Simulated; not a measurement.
## GaP: the effect of functional

GaP:

```
Ga P
1.0
     3.76329    0.00000    0.00000
    -1.88165    3.25911    0.00000
     0.00000    0.00000    6.20365
Ga P
2 2
Direct
  0.33333 0.66667 0.00005
  0.66667 0.33333 0.50005
  0.33333 0.66667 0.37395
  0.66667 0.33333 0.87395
```

Measurements of this composition are mostly on another form, of space group No. 216.

The cell isn't the ideal one: volume scaled by 0.94.

Alike in all runs:

```yaml
Program: an electronic-structure code
Task: single point
Potentials_or_basis: all-electron LAPW, scalar-relativistic
Basis_error_allowed: 0.002 eV/atom
k_mesh: 8 × 8 × 4
Occupations: fermi-dirac, width 0.05 eV
Spin: no spin polarisation
```

```tsv
functional	cutoff	gap on the mesh (eV)	pressure (GPa)	largest force (eV/Å)
LDA	270 eV (chosen from the basis error)	1.28	2.8	0.01
PBEsol	269 eV (chosen from the basis error)	1.32	5.3	0.02
r2SCAN	269 eV (chosen from the basis error)	?	?	?
```

What does the run with functional r2SCAN give?

gap on the mesh 1.70 eV; pressure 6.3 GPa; largest force 0.03 eV/Å.

A k mesh can miss the band edges.

Wall times with 4 atoms in the input: LDA single point, 20 s; PBEsol single point, 22 s; r2SCAN single point, 24 s. They ran on 2 threads of Arm Neoverse V1. Each time covers all that its run computed. The hosts were shared with other jobs. The program was a development build.
